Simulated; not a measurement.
# SnTe (Fm-3m): a series of runs

Aim: see how the results for SnTe move with the level of theory and the settings. Levels: BLYP, r2SCAN. Tasks: band structure.

Program: an electronic-structure code. These are calculated values, not measurements. Logs are shortened: lines on timing, memory, paths and dates and some standing lists are left out, and cuts for length are marked.

**What was measured.**

From a printed reference work, textbook, for a bulk crystal of SnTe at 300 K: band gap 0.18 eV (direct).

The runs below are set against these values where they give the same quantity.

### 1 The structure

It takes space group Fm-3m (No. 225, cubic). The conventional cell has a = 6.302 Å, b = 6.302 Å, c = 6.302 Å, α = 90.00°, β = 90.00°, γ = 90.00°. Te (site symmetry m-3m) is surrounded by 6 Sn at 3.15 Å. Sn (site symmetry m-3m) is surrounded by 6 Te at 3.15 Å.

### 2 Band structure, BLYP

Contents of input.yaml:

```yaml
crystal:
  lattice:
    - [0.0, 3.15085, 3.15085]
    - [3.15085, 0.0, 3.15085]
    - [3.15085, 3.15085, 0.0]
  atoms:
    - { symbol: Te, position: [0.5, 0.5, 0.5] }
    - { symbol: Sn, position: [0.0, 0.0, 0.0] }
hamiltonian:
  xc: blyp
  pseudopotentials: { kind: paw }
kpoints:
  mp_grid: { grid: [7, 7, 7] }
  band_path:
    path:
      - [[0.0, 0.0, 0.0], [0.5, 0.0, 0.5], [0.5, 0.25, 0.75], [0.375, 0.375, 0.75], [0.0, 0.0, 0.0], [0.5, 0.5, 0.5], [0.625, 0.25, 0.625], [0.5, 0.25, 0.75], [0.5, 0.5, 0.5], [0.375, 0.375, 0.75]]
      - [[0.625, 0.25, 0.625], [0.5, 0.0, 0.5]]
    npoints: 14
scf:
  occupations: { method: fermi_dirac, width: 0.05 }
  n_extra_bands: 6
output:
  forces: true
  stress: true
  eigenvalues: true
  fatbands: false
```

Potentials or basis: built-in PAW.

Launch:

```
> dft run input.yaml --threads 2 --pin off --max-ram 5632MiB --backend cpu --events-out ev --progress --plain --runs-dir out
```

What it wrote:

```text
Warning: RAYON_NUM_THREADS=2 ignored (pool sized by the plan → 2); use --threads N
scf.n_extra_bands = 6 over 15 filled bands (N_el = 30.0): the run solves 21 bands
Engine: dft, x86_64-unknown-linux-gnu
Pseudopotentials: kind: paw
Pseudopotential: Te, paw, valence charge 16, recommended cutoff 420 eV (normal), Te.paw
Pseudopotential: Sn, paw, valence charge 14, recommended cutoff 420 eV (normal), Sn.paw
Functional definition: BLYP
  parameter beta = 0.0042
  parameter a = 0.04918
  parameter b = 0.132
  parameter c = 0.2533
  parameter d = 0.349
  exchange = b88_x(beta = beta)
  correlation = lyp_c(a = a, b = b, c = c, d = d)
Crystal: 2 atoms, lattice volume = 62.562 Å³
Basis set: ecut = 420 eV, 1243 PW (Γ), exchange–correlation on 60×60×60 points (8 copies of the dense FFT grid, shifted against one another)
Bands: 21, of which v1, the nominal top of the filled ones, is band 15 counted from 1 (14 counted from 0)
Symmetry: 48 space group operations
Space group: Fm-3m (ITA 225), of the structure as read, at distance tolerance 4.0e-5 Å
k-points: 20 of 343
Non-local potential: Te, projectors of the file, l = 0: 2, l = 1: 2, l = 2: 2, l = 3: 2
Non-local potential: Sn, projectors of the file, l = 0: 2, l = 1: 2, l = 2: 2, l = 3: 2
PAW form: soft (Blöchl's): semilocal exchange-correlation on the pseudo side does not see the compensation charge
PAW frozen core: Te, regenerated for the run's functional, and the local potential with it (the file was generated under x = pbe(κ = 0.804, μ = 0.2195149727645171), c = pbe(β = 0.06672455060314922))
PAW frozen core: Sn, regenerated for the run's functional, and the local potential with it (the file was generated under x = pbe(κ = 0.804, μ = 0.2195149727645171), c = pbe(β = 0.06672455060314922))
PAW one-centre angular grid: Te, 590 points (default); XC on 64 Gauss nodes
PAW one-centre angular grid: Sn, 590 points (default); XC on 64 Gauss nodes
Initial density: superposition of atomic densities (neutral atoms: chi_scale 0, normalization atom), corrected by the library's trained network
Initial wavefunctions: pseudopotential atomic-orbital guess
Functional: x = b88, c = lyp
SCF iter   1: F=—  HF=-13038.243748 eV  |F-HF|=—  |Δ(HF+E_count)|=         —  Δρ=6.27e-3  dr2=3.05e-2  ethr=1.77e-3  ⟨swp⟩=6.8  Hψ=2270  notcnv=0
preconditioner: auto → none  [insulator: Δε(μ)=0.696 eV  Ē_g=10.376 eV  σ=0.050 eV  W_gap=1.00  n_scr=14 (ndim 8)  ℏωp=14.8 eV  f_vac=0.009  D(μ)=0.00/eV (n_scr^D=0)  ε∞_Penn≈3.0]
SCF iter   2: F=—  HF=-13038.234649 eV  |F-HF|=—  |Δ(HF+E_count)|=   9.10e-3  Δρ=2.85e-3  dr2=4.88e-3  ethr=1.02e-4  ⟨swp⟩=2.0  Hψ=712  notcnv=0  defer=24
SCF iter   3: F=—  HF=-13038.233283 eV  |F-HF|=—  |Δ(HF+E_count)|=   1.37e-3  Δρ=4.04e-4  dr2=1.18e-4  ethr=1.63e-5  ⟨swp⟩=2.8  Hψ=692  notcnv=0  defer=24
SCF iter   4: F=—  HF=-13038.233223 eV  |F-HF|=—  |Δ(HF+E_count)|=   6.06e-5  Δρ=1.06e-4  dr2=4.64e-6  ethr=3.93e-7  ⟨swp⟩=2.9  Hψ=710  notcnv=0  defer=24
SCF iter   5: F=—  HF=-13038.233225 eV  |F-HF|=—  |Δ(HF+E_count)|=   2.31e-6  Δρ=2.63e-5  dr2=1.73e-7  ethr=1.55e-8  ⟨swp⟩=2.2  Hψ=709  notcnv=0  defer=24
SCF iter   6: F=-13038.233226 eV  HF=-13038.233226 eV  |F-HF|=7.38e-9  |Δ(HF+E_count)|=   4.08e-7  Δρ=4.04e-6  dr2=9.18e-9  ethr=3.33e-10  ⟨swp⟩=8.7  Hψ=2172  notcnv=0
SCF 1 converged in 6 iterations: F = -13038.233226 eV  dr2 = 9.18e-9
NSCF: frozen V_eff on 142 k-points
SCF converged after 6 iterations
Free energy (F): -13038.233226 eV
Harris-Foulkes:  -13038.233226 eV  (|F-HF|=7.38e-9)
Internal energy: -13038.233162 eV  (E = F + TS)
E sigma→0 (E₀):  -13038.233194 eV
Entropy (-TS):   -0.000064 eV (-0.032 meV/atom)
Fermi energy:    10.200857 eV
--- Per-component energies (eV) ---
  E_band       = -340.012967
  E_kinetic    = 368.975827
  E_local      = -2156.287815  (includes V_loc(G=0)·N_el)
  E_nonlocal   = -345.520000
  E_hartree    = 1357.142556
  E_xc         = -504.201792
  E_vxc        = -197.489599  (∫ρ·V_xc dr)
  E_paw        = -8832.697365  (= ΣΔE_a)
  E_vpaw       = -723.982562  (= ΣTr[D̂ρ^β])
  E_aug_tail   = -0.000174  (compensation charges beyond the density's cutoff)
  E_ewald      = -2925.490525
  E_core_change = -0.153874  (= ΣΔE_core)
  E_smearing   = -0.000064  (= −TS)
  E_closure    = -0.000000  (closes the sum)
  Σ components = -13038.233226   (vs F -13038.233226, Δ=0.00e0)
--- Forces (eV/Å), atoms counted from 1 ---
  atom   1  Te     0.00000000     0.00000000    -0.00000000
  atom   2  Sn    -0.00000000     0.00000000     0.00000000
  max |Σ_I F_I| component: 3.87e-29 eV/Å
--- Stress (GPa, compression-positive) ---
        6.076348       0.000000       0.000000
       -0.000000       6.076348      -0.000000
       -0.000000      -0.000000       6.076348
  P = ⅓ Tr σ = 6.0763 GPa (60.763 kbar)
--- Band table (eV; the first three rows and the last of 20) ---
  k-point 0: bands = ["-26.8296", "-26.8296", "-26.8237", "-26.8237", "-26.8237", "-11.8412", "-11.8412", "-11.8338", "-11.8338", "-11.8338", "-2.7172", "5.2336", "7.9536", "7.9536", "7.9536", "13.3883", "13.3883", "13.3883", "15.1386", "15.1386", "15.1386"]
  k-point 1: bands = ["-26.8295", "-26.8295", "-26.8236", "-26.8236", "-26.8236", "-11.8421", "-11.8421", "-11.8335", "-11.8328", "-11.8328", "-2.5490", "4.4045", "7.9903", "7.9903", "8.5283", "12.6021", "12.6021", "12.6627", "15.1216", "15.5459", "15.5459"]
  k-point 2: bands = ["-26.8294", "-26.8294", "-26.8235", "-26.8233", "-26.8233", "-11.8447", "-11.8447", "-11.8329", "-11.8300", "-11.8300", "-2.0895", "2.9863", "8.1156", "8.1156", "9.2889", "11.4040", "11.4040", "11.5047", "15.8122", "16.6781", "16.6781"]
  k-point 19: bands = ["-26.8297", "-26.8291", "-26.8234", "-26.8230", "-26.8225", "-11.8535", "-11.8421", "-11.8318", "-11.8290", "-11.8240", "-1.1256", "2.5279", "5.2572", "5.9494", "8.8638", "11.2865", "14.3295", "15.2135", "15.4959", "16.7018", "20.1957"]
```

bands.tsv:

```text
# k_distance	band_0	band_1	band_2	band_3	band_4	band_5	band_6	band_7	band_8	band_9	band_10	band_11	band_12	band_13	band_14	band_15	band_16	band_17	band_18	band_19	band_20
# fermi_ev = 10.200857
# lock_threshold_ev = 1e-6
[... 157 lines left out ...]
6.349978	-37.030801	-37.029846	-37.024877	-37.023285	-37.023283	-22.060170	-22.038230	-22.037617	-22.024325	-22.024294	-11.379981	-6.746831	-5.547918	-3.782750	-3.763272	2.472365	4.661499	4.684658	6.170219	9.248648	10.519610
6.375158	-37.030807	-37.029846	-37.024889	-37.023281	-37.023281	-22.060252	-22.038293	-22.037542	-22.024279	-22.024271	-11.381521	-6.724089	-5.553979	-3.790484	-3.785542	2.448324	4.706447	4.712350	6.183594	9.192842	10.672048
6.400337	-37.030808	-37.029846	-37.024892	-37.023280	-37.023280	-22.060279	-22.038314	-22.037517	-22.024263	-22.024263	-11.382040	-6.716395	-5.556001	-3.793061	-3.793061	2.440282	4.721696	4.721696	6.188067	9.173978	10.738439
```

Wall time 2.3 s (2 threads of Intel Xeon Platinum 8488C (Sapphire Rapids), shared host); peak memory 0.43 GiB.

Results:

| Item | Value |
| --- | --- |
| Free energy | -13038.2332 eV |
| Pressure | 6.1 GPa |
| Band gap along the path | 0.07 eV, direct |

Levels at the corners of the path, in eV from the Fermi level:
```tsv
point	band 11	band 12	band 13	band 14	band 15	band 16	band 17	band 18	band 19	band 20
Γ	-12.92	-4.97	-2.25	-2.25	-2.25	3.19	3.19	3.19	4.94	4.94
X	-11.38	-6.72	-5.56	-3.79	-3.79	2.44	4.72	4.72	6.19	9.17
W	-11.29	-7.57	-4.83	-4.83	-0.95	0.75	4.70	4.70	5.98	5.98
K	-11.34	-7.61	-5.17	-3.30	-2.79	2.88	3.04	4.31	5.43	8.20
Γ	-12.92	-4.97	-2.25	-2.25	-2.25	3.19	3.19	3.19	4.94	4.94
L	-11.67	-8.48	-1.88	-1.88	-0.04	0.03	0.29	0.29	7.98	8.89
U	-11.34	-7.61	-5.17	-3.30	-2.79	2.88	3.04	4.31	5.43	8.20
W	-11.29	-7.57	-4.83	-4.83	-0.95	0.75	4.70	4.70	5.98	5.98
L	-11.67	-8.48	-1.88	-1.88	-0.04	0.03	0.29	0.29	7.98	8.89
K	-11.34	-7.61	-5.17	-3.30	-2.79	2.88	3.04	4.31	5.43	8.20
U	-11.34	-7.61	-5.17	-3.30	-2.79	2.88	3.04	4.31	5.43	8.20
X	-11.38	-6.72	-5.56	-3.79	-3.79	2.44	4.72	4.72	6.19	9.17
```

Caveat: this odd mesh misses L, where the gap lies, so gap, dielectric constants and Born charges aren't listed; spin-orbit coupling is left out, which moves the levels of the heavy elements; the PAW data sets come from PBE, with cores solved anew for the run's functional, which leaves a small shift of forces and pressure.

### 3 Band structure, r2SCAN

Changes to input.yaml since step 2:

```diff
@@ -9,3 +9,3 @@
 hamiltonian:
-  xc: blyp
+  xc: r2scan
   pseudopotentials: { kind: paw }
@@ -25,2 +25,6 @@
   eigenvalues: true
-  fatbands: false
+  fatbands: true
+  write_density: true
+  write_potential: true
+  elf: true
+  volumetric_format: npy
```

Potentials or basis: built-in PAW.

Launch:

```
> dft run input.yaml --threads 2 --pin off --max-ram 5632MiB --backend cpu --events-out ev --progress --plain --runs-dir out
```

It took 8.8 s on 2 threads of Intel Xeon Platinum 8488C (Sapphire Rapids), shared host; peak memory 0.61 GiB.

It converged, with:

- Free energy: -13033.9786 eV
- Pressure: 1.5 GPa
- Band gap along the path: 0.03 eV, direct

Levels at the corners of the path, in eV from the Fermi level:
| point | band 11 | band 12 | band 13 | band 14 | band 15 | band 16 | band 17 | band 18 | band 19 | band 20 |
| --- | --- | --- | --- | --- | --- | --- | --- | --- | --- | --- |
| Γ | -13.57 | -4.80 | -2.56 | -2.56 | -2.56 | 3.37 | 3.37 | 3.37 | 4.91 | 4.91 |
| X | -11.89 | -6.83 | -6.05 | -4.19 | -4.19 | 2.25 | 5.04 | 5.04 | 6.65 | 9.26 |
| W | -11.79 | -7.83 | -5.29 | -5.29 | -1.10 | 0.77 | 4.77 | 4.77 | 6.26 | 6.26 |
| K | -11.85 | -7.90 | -5.65 | -3.67 | -3.01 | 2.98 | 3.16 | 4.34 | 5.75 | 8.35 |
| Γ | -13.57 | -4.80 | -2.56 | -2.56 | -2.56 | 3.37 | 3.37 | 3.37 | 4.91 | 4.91 |
| L | -12.21 | -8.88 | -2.19 | -2.19 | 0.02 | 0.05 | 0.21 | 0.21 | 8.13 | 9.10 |
| U | -11.85 | -7.90 | -5.65 | -3.67 | -3.01 | 2.98 | 3.16 | 4.34 | 5.75 | 8.35 |
| W | -11.79 | -7.83 | -5.29 | -5.29 | -1.10 | 0.77 | 4.77 | 4.77 | 6.26 | 6.26 |
| L | -12.21 | -8.88 | -2.19 | -2.19 | 0.02 | 0.05 | 0.21 | 0.21 | 8.13 | 9.10 |
| K | -11.85 | -7.90 | -5.65 | -3.67 | -3.01 | 2.98 | 3.16 | 4.34 | 5.75 | 8.35 |
| U | -11.85 | -7.90 | -5.65 | -3.67 | -3.01 | 2.98 | 3.16 | 4.34 | 5.75 | 8.35 |
| X | -11.89 | -6.83 | -6.05 | -4.19 | -4.19 | 2.25 | 5.04 | 5.04 | 6.65 | 9.26 |

Caveat: this odd mesh misses L, where the gap lies, so gap, dielectric constants and Born charges aren't listed; spin-orbit coupling is left out, which moves the levels of the heavy elements; the PAW data sets come from PBE, with cores solved anew for the run's functional, which leaves a small shift of forces and pressure.

(Part 1 of 2 ends here.)
